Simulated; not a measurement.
**GaSe: single point with PBE**

GaSe:

```
Se Ga
1.0
     1.88709    1.08951    8.70470
    -1.88709    1.08951    8.70470
     0.00000   -2.17902    8.70470
Se Ga
2 2
Direct
  0.57597 0.57597 0.57597
  0.75767 0.75767 0.75767
  0.95354 0.95354 0.95354
  0.04681 0.04681 0.04681
```

Measurements of this composition are mostly on another form, of space group No. 187.

```json
{
  "Program": "unnamed code",
  "Task": "single point",
  "Functional": "PBE",
  "Potentials or basis": "built-in PAW",
  "Cutoff": "420 eV (not typed: the program's choice for these potentials)",
  "k mesh": "8 × 8 × 8",
  "Occupations": "fermi-dirac, width 0.05 eV",
  "Spin": "no spin polarisation"
}
```

The pressure is 1.9 GPa and the largest force is 0.279 eV/Å. The band gap on the k mesh is 1.34 eV, direct.

Forces on the atoms (eV/Å):
```
Se   0.000  0.000 -0.272
Se   0.000  0.000  0.279
Ga   0.000  0.000  0.062
Ga   0.000  0.000 -0.069
```

Levels at points of the mesh, in eV from the valence-band top:
```
              k point  band 25  band 26  band 27  band 28  band 29  band 30  band 31  band 32  band 33  band 34
   (0.00, 0.00, 0.00)    -1.02    -1.02    -0.91    -0.91    -0.89     1.92     2.55     4.34     4.34     5.73
  (0.00, 0.00, -0.50)    -3.50    -2.35    -2.13    -2.05    -1.72     1.78     2.07     4.12     4.18     5.06
 (0.00, -0.50, -0.50)    -3.41    -2.39    -2.22    -2.08    -1.63     1.73     2.09     3.92     4.17     4.92
(-0.50, -0.50, -0.50)    -1.05    -1.05    -0.89    -0.89     0.00     1.34     2.54     4.32     4.32     5.76
```

Run time: 11 s on 2 threads of Intel(R) Xeon(R) Processor @ 2.70GHz (shared host), peak memory 0.49 GiB.

A k mesh can miss the band edges. As with any semilocal functional, this PBE gap is likely too small.
